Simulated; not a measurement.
Runs of the program on AlAs. It takes space group F-43m (No. 216, cubic). Conventional cell: a = 5.661 Å, b = 5.661 Å, c = 5.661 Å, α = 90.00°, β = 90.00°, γ = 90.00°. As (site symmetry -43m) is surrounded by 4 Al at 2.45 Å. Around Al (site symmetry -43m) lie 4 As at 2.45 Å.

```tsv
task	level	spin	cell	k mesh	cutoff (eV)	smearing	points for each segment of the path	atoms under strain	q mesh	gap on the mesh (eV)	pressure (GPa)	relaxed volume (Å³/atom)
band structure	revPBE	off	as given	8 × 8 × 8	420	fermi-dirac 0.05 eV	14	-	-	(c)	(d)	-
band structure	BLYP	off	as given	8 × 8 × 8	420	fermi-dirac 0.05 eV	14	-	-	1.70	4.9	-
Born charges and dielectric tensor	LDA	off	as given	8 × 8 × 8	420	fixed	-	-	-	1.35	-	-
relaxation of cell and atoms	BLYP+D3(BJ)	off	relaxed	8 × 8 × 8	420	fermi-dirac 0.05 eV	-	-	-	1.69	0.0	(b)
relaxation of cell and atoms	PBEsol+D4	off	relaxed	8 × 8 × 8	420	fermi-dirac 0.05 eV	-	-	-	1.31	0.0	22.45
elastic constants	PBEsol	off	as given	6 × 6 × 6	420	fixed	-	relaxed	-	1.33	0.6	-
relaxation of cell and atoms	revPBE	off	relaxed	8 × 8 × 8	420	fermi-dirac 0.05 eV	-	-	-	1.59	0.0	23.89
relaxation of cell and atoms	BLYP	off	relaxed	8 × 8 × 8	420	fermi-dirac 0.05 eV	-	-	-	1.51	0.0	24.32
band structure	r2SCAN	SOC, no magnetisation	as given	6 × 6 × 6	500	fermi-dirac 0.05 eV	14	-	-	1.70	(a)	-
phonons	PBEsol	off	as given	6 × 6 × 6	420	fixed	8	-	2 × 2 × 2	1.33	-	-
band structure	RPBE	off	as given	8 × 8 × 8	420	fermi-dirac 0.05 eV	14	-	-	1.52	4.2	-
relaxation of cell and atoms	BLYP+D4	off	relaxed	8 × 8 × 8	420	fermi-dirac 0.05 eV	-	-	-	1.70	0.0	22.67
```

Alike in all rows: potentials or basis built-in PAW.

Problem. Fill in the values left out.

Solution. (a) 0.7; (b) 22.42; (c) 1.50; (d) 3.8.

Caveats: the PAW data sets come from PBE, with cores solved anew for the run's functional, which leaves a small shift of forces and pressure; the plane-wave basis is chosen anew once the cell has moved, so the energies of steps on either side of that aren't comparable (some runs).

A k mesh can miss the band edges, and rows without SOC leave out spin-orbit coupling on As.

Runs at the PBE level aren't shown here.

Run times: 12 timed runs behind this took 5.2 to 91 s of wall time each (median 12 s), on 2 threads of Intel Xeon at 2.5 GHz (Skylake/Cascade Lake). For example: BLYP+D4 cell relaxation (2 atoms), 5.2 s; RPBE band structure (2 atoms), 7.3 s; BLYP cell relaxation (2 atoms), 11 s; PBEsol+D4 cell relaxation (2 atoms), 12 s; PBEsol elastic-constant run (2 atoms), 38 s; PBEsol phonon run, 91 s. Launch command: `dft run input.yaml --threads 2 --pin off --max-ram 5632MiB --backend cpu --events-out ev --progress --plain --runs-dir out`. The times give a sense of scale, and aren't a controlled comparison. The hosts were shared, and the program was a development build.
